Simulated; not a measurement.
# Strain and the gap of BAsO4 (I-4)

A 6-atom cell of BAsO4 started from a crystallographic database, relaxed with r2SCAN in a PAW code. Space group I-4 (No. 82), tetragonal; conventional cell a = 4.485 Å, c = 6.813 Å, 11.42 Å³ an atom. B is surrounded by 4 O at 1.47 Å; As is surrounded by 4 O at 1.69 Å; O is surrounded by 1 B at 1.47 Å and 1 As at 1.69 Å.

The axes x, y and z are those of this cell:
```yaml
crystal:
  lattice:
    - [-2.24257, 2.24257, 3.40663]
    - [2.24257, -2.24257, 3.40663]
    - [2.24257, 2.24257, -3.40663]
  atoms:
    - { symbol: B, position: [0.75000, 0.25000, 0.50000] }
    - { symbol: As, position: [0.00000, 0.00000, 0.00000] }
    - { symbol: O, position: [0.40798, 0.29050, 0.43342] }
    - { symbol: O, position: [0.70950, 0.14292, 0.11748] }
    - { symbol: O, position: [0.85708, 0.97456, 0.56658] }
    - { symbol: O, position: [0.02544, 0.59202, 0.88252] }
```

Unstrained: PBE gives an indirect gap of 4.860 eV, from N to Γ; the least direct gap is 5.340 eV at Γ. r2SCAN gives an indirect gap of 5.522 eV, from N to Γ; the least direct gap is 6.004 eV at Γ. With HSE06 the valence top lies at N and the conduction bottom at Γ, 6.861 eV higher; the smallest vertical gap, at Γ, is 7.298 eV. Meshes: PBE 8×8×8, r2SCAN 8×8×8, HSE06 4×4×4. Strains are changes of length per length. After each strain the atoms were relaxed again with r2SCAN in this cell and within any symmetry left, so distortions that break it or need a larger cell weren't tested; points keep the names that they have in the unstrained zone. No spin polarisation and no zero-point or thermal motion.

Changes of the least gap in eV (an overlap counts as a negative gap):
```csv
strain,volume change (%),space group,PBE,r2SCAN,HSE06,"energy rise, r2SCAN (meV/atom)"
uniaxial -2.86 % along y,-2.9,C2,+0.010,+0.012,+0.016,3.8
uniaxial +1.25 % along z,+1.2,I-4,-0.030,-0.025,-0.025,0.7
uniaxial -3.59 % along x,-3.6,C2,+0.002,+0.006,+0.011,6.0
```

Uniaxial -2.86 % along y, other directions held. HSE06: the gap goes from 6.861 to 6.877 eV (+0.016 eV). Stress change with r2SCAN, compression positive: xx -0.37, yy +3.71, zz +1.59 GPa.

Uniaxial +1.25 % along z, other directions held. HSE06: the gap goes from 6.861 to 6.837 eV (-0.025 eV). Stress change with r2SCAN, compression positive: xx -0.60, yy -0.60, zz -1.56 GPa.

Uniaxial -3.59 % along x, other directions held. HSE06: the gap goes from 6.861 to 6.872 eV (+0.011 eV). Stress change with r2SCAN, compression positive: xx +4.69, yy -0.46, zz +2.05 GPa.

The runs are scalar-relativistic, without spin-orbit coupling.

The meshes of the hybrids are coarse, so their gaps aren't converged to the digits shown.

Wall times with 6 atoms in the input: PBE single point (4 runs), 5.4 to 9.7 s each; r2SCAN single point (4 runs), 11 to 22 s each; HSE06 single point (4 runs), 40 to 53 s each. They ran on 4 threads of Arm Neoverse V1. Launch command: `dft run input.yaml --threads 4 --pin off --max-ram 4608MiB --backend cpu --events-out ev --progress --plain --runs-dir out`. The times give a sense of scale, and aren't a controlled comparison. The hosts were shared, so the times are rough. The program was a development build.
